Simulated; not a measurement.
**Ga2Cl6: crystal against free molecules**

The calculation used DFT PBE+D3(BJ), scalar-relativistic, plane waves, PAW.

Plane waves to 420 eV, a k mesh through Γ of 4×4×4 on the computed 8-atom cell and Gaussian smearing (0.02 eV); no spin polarisation.

The relaxed primitive cell holds 1 Ga2Cl6 (symmetry kept; residual pressure 0.00 GPa). Each molecule is also computed alone in a box with 9 Å or more between images, first as cut from the crystal, then relaxed.

```
Ga Cl
1.0
     6.00944   -3.45146    0.02163
     6.00944    3.45146    0.02163
    -4.11663    0.00000    5.70154
Ga Cl
2 6
Direct
  0.34080 0.34080 0.76654
  0.65920 0.65920 0.23346
  0.26141 0.73859 0.00000
  0.73859 0.26141 0.00000
  0.30956 0.30956 0.43403
  0.69044 0.69044 0.56597
  0.17592 0.17592 0.79890
  0.82408 0.82408 0.20110
```

Q: What is the lattice energy?

A: -0.820 eV (-79.1 kJ/mol) a molecule against the relaxed free molecules, without zero-point or thermal terms. Free molecules keep the site symmetry that they have in the crystal, and one conformer stands for all of a formula. The molecules are strained by 0.011 eV each in the crystal, which takes 237.1 Å³ a molecule. The gap on the mesh is 4.01 eV in the crystal and 4.78 eV between the free molecule's highest filled and lowest empty level.

Cost: 3 runs of about 3 core-minutes in all, on Intel Xeon Platinum 8488C (Sapphire Rapids) (shared hosts).